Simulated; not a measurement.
In2Au

Method: PBE with spin–orbit coupling; two-component spinors; PAW, 420 eV, Γ-centred 10×10×10 mesh, 0.05 eV Gaussian smearing. The datasets are the program's generated set soft_2.

```cif
data_structure
_symmetry_space_group_name_H-M 'P 1'
_symmetry_Int_Tables_number 1
_cell_length_a 4.7098
_cell_length_b 4.7098
_cell_length_c 4.7098
_cell_angle_alpha 60.000
_cell_angle_beta 60.000
_cell_angle_gamma 60.000
_cell_volume 73.87
loop_
_atom_site_label
_atom_site_type_symbol
_atom_site_fract_x
_atom_site_fract_y
_atom_site_fract_z
_atom_site_occupancy
In1 In 0.25000 0.25000 0.25000 1
In2 In 0.75000 0.75000 0.75000 1
Au1 Au 0.00000 0.00000 0.00000 1
```

The chain of runs began from a cell as deposited in COD, expanded in volume.

Cell and atoms are those of this level's equilibrium.

Path: Γ–X–U | K–Γ–L–W–X, with Γ = (0.000, 0.000, 0.000), X = (0.500, 0.000, 0.500), U = (0.625, 0.250, 0.625), K = (0.375, 0.375, 0.750), L = (0.500, 0.500, 0.500), W = (0.500, 0.250, 0.750) in reciprocal vectors of the calculation's cell.

Is it a metal or an insulator, and if it has a gap, where are the band edges on this path?

A metal: bands cross the Fermi level.

Bands as a text map, energy in eV from the Fermi level (dashes), each leg drawn with the same width:
```
  5.57 |**** *                ***  ******** *        ***  **   *      
  5.14 |*** *                 ** *   *******         *  **    *       
  4.71 | ****                  ** ***** *           *     ***         
  4.29 | **                 **   *    * ****       **        *        
  3.86 |** *               *    * *    * ******   **        * *       
  3.43 |  * *            **      * **** ****** ****      ***   **     
  3.00 |**   **        **         *******     **      ****  *    *    
  2.57 |**     ********           **  *****     ********     *    ****
  2.14 | **                      * **** ****       *                  
  1.71 |  *                    ** *      * ***    *           *       
  1.29 |  **                  *      *    * ******             *      
  0.86 |   *              ****   *         * ***  *             *     
  0.43 |    *          ***      *               *****            **   
  0.00 |******-------**--------*----*-****-----------*-------------*--
 -0.43 |    *********         *      *    *        *  *             **
 -0.86 |     ***            **     **               *  *              
 -1.29 |       **      *****       *       *         *  *             
 -1.71 |      *  ******           *                      *************
 -2.14 |             **          *          *         *           **  
 -2.57 |       *       ***      *            *         *        **    
 -3.00 |                  *******                       **   ***      
 -3.43 |        *              *              *           ***         
 -3.86 |         **************                ***********   *********
 -4.29 |*********          ********************       ***********     
 -4.71 |**********************  **********************     ***********
 -5.14 |          **************               ***********************
 -5.57 |     *****      **********                 **************     
 -6.00 |*******   ************  ***********************   ************
        Γ         X         UK         Γ         L         W         X
```

With 45 valence electrons in the calculation's cell and no magnetic order, the Kramers pairs of bands, two electrons each, can't all be full or empty: band theory demands a metal.

Cost: 91 s on 4 threads of Arm Neoverse V2, with other jobs on the host, peak memory 1.2 GiB. The relaxed cell is 7 % larger in volume than the cell of this structure in the Crystallography Open Database (22.91 Å³/atom, 1963).
